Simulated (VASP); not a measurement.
# NbC (Fm-3m) in VASP: a series of runs

Runs on NbC. Level: PBE+D3(BJ). Tasks: single point, relaxation of cell and atoms.

Everything below comes from runs of VASP 6.6.1. Logs are shortened: lines on timing, memory, paths and dates and some standing lists are left out, and cuts for length are marked.

### 1 The cell of the first run

Symmetry: Fm-3m, No. 225, cubic system. The conventional cell has a = 4.450 Å, b = 4.450 Å, c = 4.450 Å, α = 90.00°, β = 90.00°, γ = 90.00°. Nb (site symmetry m-3m) has 6 C at 2.22 Å within 2.9 Å. Within 2.9 Å of C (site symmetry m-3m) lie 6 Nb at 2.22 Å.

### 2 Single point, PBE+D3(BJ)

Contents of INCAR:

```
PREC     = Accurate       # precision mode
ENCUT    = 520            # plane-wave cutoff, eV
EDIFF    = 1E-6           # SCF threshold, eV
ISMEAR   = 1              # smearing method
SIGMA    = 0.2            # smearing width, eV
LREAL    = False          # projectors in reciprocal space
LASPH    = True           # aspherical terms in the spheres
NELM     = 80             # most SCF steps
ALGO     = Normal         # electronic algorithm
ISIF     = 2              # what is computed and relaxed
LWAVE    = False          # write WAVECAR
LCHARG   = False          # write CHGCAR
GGA      = PE             # functional
IVDW     = 12             # dispersion correction
NBANDS   = 16             # bands
```

Contents of KPOINTS:

```
regular mesh
0
Gamma
  16 16 16
```

Contents of POSCAR:

```
NbC
1.0
    0.0000000000      2.2247819683      2.2247819683
    2.2247819683      0.0000000000      2.2247819683
    2.2247819683      2.2247819683      0.0000000000
Nb C
1 1
Direct
    0.0000000000      0.0000000000      0.0000000000
    0.5000000000      0.5000000000      0.5000000000
```

Potentials or basis: VASP PAW PBE potentials, release 64 (Nb_sv, C).

On the command line:

```
$ cat potpaw_PBE.64/Nb_sv/POTCAR potpaw_PBE.64/C/POTCAR > POTCAR
$ mpirun -np 1 vasp_std > vasp.out
```

OUTCAR:

```text
PREC = Accurate
   ENCUT = 520
   EDIFF = 1E-6
   ISMEAR = 1
   LREAL = False
   LASPH = True
   NELM = 80
   ISIF = 2
   GGA = PE
   IVDW = 12
 IVDW          = 12

 ion  position               nearest neighbor table
   1  0.000  0.000  0.000-   2 2.22   2 2.22   2 2.22   2 2.22   2 2.22   2 2.22
   2  0.500  0.500  0.500-   1 2.22   1 2.22   1 2.22   1 2.22   1 2.22   1 2.22

  LATTYP: Found a face centered cubic cell.
 ALAT       =     4.4495639366

  Lattice vectors:

 A1 = (   0.0000000000,   2.2247819683,   2.2247819683)
 A2 = (   2.2247819683,   0.0000000000,   2.2247819683)
 A3 = (   2.2247819683,   2.2247819683,   0.0000000000)

Analysis of symmetry for initial positions (statically):
=====================================================================
 Subroutine PRICEL returns:
 Original cell was already a primitive cell.

 Routine SETGRP: Setting up the symmetry group for a
 face centered cubic supercell.

 Subroutine GETGRP returns: Found 48 space group operations
 (whereof 48 operations were pure point group operations)
 out of a pool of 48 trial point group operations.

The static configuration has the point symmetry O_h .

Analysis of symmetry for dynamics (positions and initial velocities):
=====================================================================
 Subroutine PRICEL returns:
 Original cell was already a primitive cell.

 Routine SETGRP: Setting up the symmetry group for a
 face centered cubic supercell.

 Subroutine GETGRP returns: Found 48 space group operations
 (whereof 48 operations were pure point group operations)
 out of a pool of 48 trial point group operations.

The dynamic configuration has the point symmetry O_h .

 Subroutine INISYM returns: Found 48 space group operations
 (whereof 48 operations are pure point group operations),
 and found     1 'primitive' translations

----------------------------------------------------------------------------------------

                                     Primitive cell

  volume of cell :      22.0238

  direct lattice vectors                    reciprocal lattice vectors
     0.000000000  2.224781968  2.224781968    -0.224741124  0.224741124  0.224741124
     2.224781968  0.000000000  2.224781968     0.224741124 -0.224741124  0.224741124
     2.224781968  2.224781968  0.000000000     0.224741124  0.224741124 -0.224741124

  length of vectors
     3.146316833  3.146316833  3.146316833     0.389263045  0.389263045  0.389263045

  position of ions in fractional coordinates (direct lattice)
     0.000000000  0.000000000  0.000000000
     0.500000000  0.500000000  0.500000000

  ion indices of the primitive-cell ions
   primitive index   ion index
                 1           1
                 2           2

----------------------------------------------------------------------------------------

 KPOINTS: regular mesh

Automatic generation of k-mesh.
 Grid dimensions read from file:
 generate k-points for:   16   16   16

 Generating k-lattice:

  Cartesian coordinates                     Fractional coordinates (reciprocal lattice)
    -0.014046320  0.014046320  0.014046320     0.062500000  0.000000000  0.000000000
     0.014046320 -0.014046320  0.014046320     0.000000000  0.062500000  0.000000000
     0.014046320  0.014046320 -0.014046320     0.000000000  0.000000000  0.062500000

  Length of vectors
     0.024328940  0.024328940  0.024328940

  Shift w.r.t. Gamma in fractional coordinates (k-lattice)
     0.000000000  0.000000000  0.000000000

 Subroutine IBZKPT returns following result:
 ===========================================

 Found    145 irreducible k-points:

 Following reciprocal coordinates:
            Coordinates               Weight
  0.000000  0.000000  0.000000      1.000000
  0.062500  0.000000  0.000000      8.000000
  0.125000  0.000000  0.000000      8.000000
  0.187500  0.000000  0.000000      8.000000
  0.250000  0.000000  0.000000      8.000000
  0.312500  0.000000  0.000000      8.000000
[... 16 lines left out ...]
 -0.125000  0.062500  0.000000     24.000000
 -0.062500  0.062500  0.000000     12.000000
 [... further k-points ...]
   k-points           NKPTS =    145   k-points in BZ     NKDIM =    145   number of bands    NBANDS=     16
   number of dos      NEDOS =    301   number of ions     NIONS =      2
   total plane-waves  NPLWV =  13824
   dimension x,y,z NGX =    24 NGY =   24 NGZ =   24
   dimension x,y,z NGXF=    48 NGYF=   48 NGZF=   48
   ions per type =               1   1
   NGX,Y,Z   is equivalent  to a cutoff of  12.68, 12.68, 12.68 a.u.
   NGXF,Y,Z  is equivalent  to a cutoff of  25.36, 25.36, 25.36 a.u.
 SYSTEM =  unknown system
   PREC   = accura    normal or accurate (medium, high low for compatibility)
   ISTART =      0    job   : 0-new  1-cont  2-samecut
   ICHARG =      2    charge: 1-file 2-atom 10-const
   ISPIN  =      1    spin polarized calculation?
   LNONCOLLINEAR =      F non collinear calculations
   LSORBIT =      F    spin-orbit coupling
   LASPH  =      T    aspherical Exc in radial PAW
   ENCUT  =  520.0 eV  38.22 Ry    6.18 a.u.   5.85  5.85  5.85*2*pi/ulx,y,z
   NELM   =     80;   NELMIN=  2; NELMDL= -5     # of ELM steps
   EDIFF  = 0.1E-05   stopping-criterion for ELM
   LREAL  =      F    real-space projection
   EDIFFG = 0.1E-04   stopping-criterion for IOM
   NSW    =      0    number of steps for IOM
   IBRION =     -1    ionic relax: 0-MD 1-quasi-New 2-CG
   NFREE  =      0    steps in history (QN), initial steepest desc. (CG)
   ISIF   =      2    stress and relaxation
   ISYM   =      2    0-nonsym 1-usesym 2-fastsym
   POTIM  = 0.5000    time-step for ionic-motion
   TEBEG  =    0.0;   TEEND  =   0.0 temperature during run
   PSTRESS=    0.0 pullay stress
   NELECT =      17.0000    total number of electrons
   NUPDOWN=      -1.0000    fix difference up-down
   EMIN   =  10.00;   EMAX   =-10.00  energy-range for DOS
   EFERMI =   0.00;   METHOD = LEGACY
   ISMEAR =     1;   SIGMA  =   0.20  broadening in eV -4-tet -1-fermi 0-gaus
   EFERMI_NEDOS =   21; number of points for ismear=-14 and -15
   IALGO  =     38    algorithm
   IMIX   =      4    mixing-type and parameters
     AMIX     =   0.40;   BMIX     =  1.00
     AMIX_MAG =   1.60;   BMIX_MAG =  1.00
  volume/ion in A,a.u.               =      11.01        74.31
  Fermi-wavevector in a.u.,A,eV,Ry     =   1.501736  2.837870 30.684022  2.255212
  Thomas-Fermi vector in A             =   2.613068
   LORBIT       =      0    0 simple, 1 ext, 2 COOP (PROOUT), +10 PAW based schemes
   GGA     = PE    functional components
   LHFCALC =     F    Hartree Fock is set to
   AEXX    =    0.0000 exact exchange contribution
   IVDW    =    12    specifies the selected vdW correction
   LEPSILON=     F    determine dielectric tensor
   LRPA    =     F    only Hartree local field effects (RPA)
 non-spin polarized calculation
 Methfessel and Paxton  Order N= 1 SIGMA  =   0.20
  energy-cutoff  :      520.00
  volume of cell :       22.02
 maximum number of plane-waves:       609
   NGX = 11   NGY = 11   NGZ = 11

 number of electron      17.0000001 magnetization

 Free energy of the ion-electron system (eV)
  ---------------------------------------------------
  ext. energy  EPLUGINS =         0.00000000
  ---------------------------------------------------
  free energy    TOTEN  =       -20.53419692 eV

  energy without entropy =      -20.53414820  energy(sigma->0) =      -20.53418068

 E-fermi :  12.7679     XC(G=0): -13.1587

 val. band max:       12.7192582908   @ k =  -0.1875   0.1875   0.0000
 cond. band min:      12.7866499907   @ k =  -0.3750   0.4375   0.1250
 fundamental gap:      0.0673916999
 Fermi energy:        12.7678765648

 k-point     1 :       0.0000    0.0000    0.0000
  band No.  band energies     occupation
      1     -42.9639      2.00000
      2     -18.6592      2.00000
      3     -18.6592      2.00000
      4     -18.6592      2.00000
      5      -0.7450      2.00000
      6      11.4449      2.00000
[... 8 lines left out ...]
     15      22.7717      0.00000
     16      35.2199      0.00000

 k-point     2 :       0.0625    0.0000    0.0000
  band No.  band energies     occupation
      1     -42.9596      2.00000
      2     -18.6950      2.00000
      3     -18.6624      2.00000
      4     -18.6624      2.00000
      5      -0.6433      2.00000
      6      10.9755      2.00000
[... 8 lines left out ...]
     15      23.0186      0.00000
     16      34.3927      0.00000

 k-point     3 :       0.1250    0.0000    0.0000
  band No.  band energies     occupation
      1     -42.9475      2.00000
      2     -18.7962      2.00000
      3     -18.6718      2.00000
      4     -18.6718      2.00000
      5      -0.3481      2.00000
      6      10.0803      2.00000
[... 8 lines left out ...]
     15      23.6924      0.00000
     16      32.8468      0.00000

 k-point     4 :       0.1875    0.0000    0.0000
  band No.  band energies     occupation
      1     -42.9292      2.00000
      2     -18.9446      2.00000
      3     -18.6858      2.00000
      4     -18.6858      2.00000
      5       0.1141      2.00000
      6       9.0745      2.00000
[... 8 lines left out ...]
     15      24.5882      0.00000
     16      31.5522      0.00000
[... 324 lines left out ...]
 k-point    22 :      -0.1875    0.0625    0.0000
  band No.  band energies     occupation
      1     -42.9191      2.00000
      2     -19.0063      2.00000
      3     -18.7265      2.00000
      4     -18.6792      2.00000
      5       0.3637      2.00000
      6       8.5980      2.00000
[... 8 lines left out ...]
     15      25.0184      0.00000
     16      29.9646      0.00000

 k-point    23 :      -0.1250    0.0625    0.0000
  band No.  band energies     occupation
      1     -42.9385      2.00000
      2     -18.8547      2.00000
      3     -18.7050      2.00000
      4     -18.6670      2.00000
      5      -0.1327      2.00000
      6       9.5994      2.00000
[... 8 lines left out ...]
     15      24.1581      0.00000
     16      31.4991      0.00000

 k-point    24 :      -0.0625    0.0625    0.0000
  band No.  band energies     occupation
      1     -42.9527      2.00000
      2     -18.7444      2.00000
      3     -18.6825      2.00000
      4     -18.6611      2.00000
      5      -0.4787      2.00000
      6      10.5424      2.00000
[... 8 lines left out ...]
     15      23.4084      0.00000
     16      33.2019      0.00000

 [... further k-points ...]

------------------------ aborting loop because EDIFF is reached ----------------------------------------

 Edisp (eV)   -0.99256

 E8    (eV) :    -0.4384

  FORCE on cell =-STRESS in cart. coord.  units (eV):
  Direction    XX          YY          ZZ          XY          YZ          ZX
  --------------------------------------------------------------------------------------
  -------------------------------------------------------------------------------------
  Total      -0.07616    -0.07616    -0.07616    -0.00000    -0.00000     0.00000
  in kB      -5.54027    -5.54027    -5.54027    -0.00000    -0.00000     0.00000
  external pressure =       -5.54 kB  Pullay stress =        0.00 kB

 VOLUME and BASIS-vectors are now :
 -----------------------------------------------------------------------------
  energy-cutoff  :      520.00
  volume of cell :       22.02
      direct lattice vectors                 reciprocal lattice vectors
     0.000000000  2.224781968  2.224781968    -0.224741124  0.224741124  0.224741124
     2.224781968  0.000000000  2.224781968     0.224741124 -0.224741124  0.224741124
     2.224781968  2.224781968  0.000000000     0.224741124  0.224741124 -0.224741124

 POSITION                                       TOTAL-FORCE (eV/Angst)
 -----------------------------------------------------------------------------------
      0.00000      0.00000      0.00000        -0.000000      0.000000     -0.000000
      2.22478      2.22478      2.22478         0.000000     -0.000000      0.000000
 -----------------------------------------------------------------------------------
    total drift:                                0.000000     -0.000000     -0.000000

  FREE ENERGIE OF THE ION-ELECTRON SYSTEM (eV)
  ---------------------------------------------------
  free  energy   TOTEN  =       -21.5267584709 eV

  energy  without entropy=      -21.5267097486  energy(sigma->0) =      -21.52674223
```

Wall time 43 s (1 thread of Intel Xeon 8259CL, shared host); peak memory 0.19 GiB.

What came out:

```
Free energy                : -21.5268 eV
Pressure                   : -0.6 GPa
Band gap on the k mesh     : zero (an odd number of electrons rules out a gap without spin polarisation)
Dispersion energy per atom : -0.496 eV
```

### 3 Relaxation of cell and atoms, PBE+D3(BJ)

Contents of INCAR:

```
PREC = Accurate
ENCUT = 600
EDIFF = 1E-6
ISMEAR = 1
SIGMA = 0.2
LREAL = F
LASPH = T
NELM = 100
ALGO = Normal
ISIF = 3
LWAVE = F
LCHARG = F
GGA = PE
IVDW = 12
IBRION = 2
NSW = 80
EDIFFG = -0.001
```

Contents of KPOINTS:

```
Automatic mesh
0
Gamma
  16 16 16
```

Contents of POSCAR:

```
NbC
1.0
    0.0000000000      2.2248820647      2.2248820647
    2.2248820647      0.0000000000      2.2248820647
    2.2248820647      2.2248820647      0.0000000000
Nb C
1 1
Direct
    0.0000000000      0.0000000000      0.0000000000
    0.5000000000      0.5000000000      0.5000000000
```

Potentials or basis: VASP PAW PBE potentials, release 64 (Nb_sv, C).

On the command line:

```
$ cat potpaw_PBE.64/Nb_sv/POTCAR potpaw_PBE.64/C/POTCAR > POTCAR
$ mpirun -np 1 vasp_std > vasp.out
```

It took 6.3 min on 1 thread of Intel Xeon 8259CL, shared host; peak memory 0.21 GiB.

It converged, with:

* Free energy: -21.5279 eV
* Relaxed volume: 10.99 Å³/atom
* Relaxed cell: a = 3.144 Å, b = 3.144 Å, c = 3.144 Å, α = 60.00°, β = 60.00°, γ = 60.00°
* Space group after relaxing (to 0.1 Å): Fm-3m (No. 225)
* Energy gained by relaxing: 0.0 meV/atom
* Ionic steps: 12
* Pressure after relaxing: 0.0 GPa
* Band gap on the k mesh: zero (an odd number of electrons rules out a gap without spin polarisation)
* Dispersion energy per atom: -0.497 eV

Final structure:
```
Nb C
1.0
     0.00000    2.22336    2.22336
     2.22336    0.00000    2.22336
     2.22336    2.22336    0.00000
Nb C
1 1
Direct
  0.00000 0.00000 0.00000
  0.50000 0.50000 0.50000
```

Levels at points of the mesh, in eV from the Fermi level:
```tsv
k point	band 7	band 8	band 9	band 10	band 11	band 12
(0.00, 0.00, 0.00)	-1.33	-1.33	-0.22	-0.22	-0.22	0.38
(0.50, 0.00, 0.00)	-5.19	-5.19	2.20	2.20	3.66	5.84
(0.50, 0.50, 0.00)	-3.84	-1.30	-1.30	2.05	3.32	3.32
```
